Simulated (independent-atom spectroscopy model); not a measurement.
CuAgSe: photoelectron survey

Material: CuAgSe, density 7.888 g/cm³ (from a cell in the Crystallography Open Database). Peak areas are calculated for a homogeneous solid (computed cross sections, dipole angular factors, TPP-2M paths, tabulated binding energies of the elements, no chemical shifts). The TPP-2M gap parameter is set to 0, which shortens the paths if the solid is an insulator. At this photon energy non-dipole terms are ignored and TPP-2M is extrapolated. Listed are full shells bound by more than 14 eV, with kinetic energy above 150 eV and area above 1 % of the strongest (a doublet is listed only if both partners pass the cuts on binding and kinetic energy, and then whole if its stronger partner passes 1 %); Auger lines and the 2s levels of N, O and F are left out, and shallow levels are bands in real solids.

Conditions: photon energy 2984.3 eV, 54.7° between source and analyser.

Peaks as binding energy (eV) (assignment, relative intensity): 54.6 (Se 3d5/2, 4.1), 55.5 (Se 3d3/2, 2.8), 58.3 (Ag 4p3/2, 11.1), 63.7 (Ag 4p1/2, 6.0), 75.1 (Cu 3p3/2, 9.2), 77.3 (Cu 3p1/2, 4.9), 97.0 (Ag 4s, 6.4), 122.5 (Cu 3s, 8.4), 160.7 (Se 3p3/2, 18.7), 166.5 (Se 3p1/2, 10.0), 229.6 (Se 3s, 13.0), 368.3 (Ag 3d5/2, 38.6), 374.0 (Ag 3d3/2, 27.0), 573.0 (Ag 3p3/2, 59.4), 603.8 (Ag 3p1/2, 31.2), 719.0 (Ag 3s, 26.5), 932.7 (Cu 2p3/2, 62.6), 952.3 (Cu 2p1/2, 32.8), 1096.7 (Cu 2s, 40.0), 1433.9 (Se 2p3/2, 100.0), 1474.3 (Se 2p1/2, 52.0), 1652.0 (Se 2s, 42.7).

**Question.** How do the shares of the listed intensity compare with the atomic fractions?

**Answer.** Se: 40.1 % of the intensity, 33.3 % of the atoms; Ag: 33.9 % of the intensity, 33.3 % of the atoms; Cu: 26.0 % of the intensity, 33.3 % of the atoms. Subshell cross sections and mean free paths differ from peak to peak.
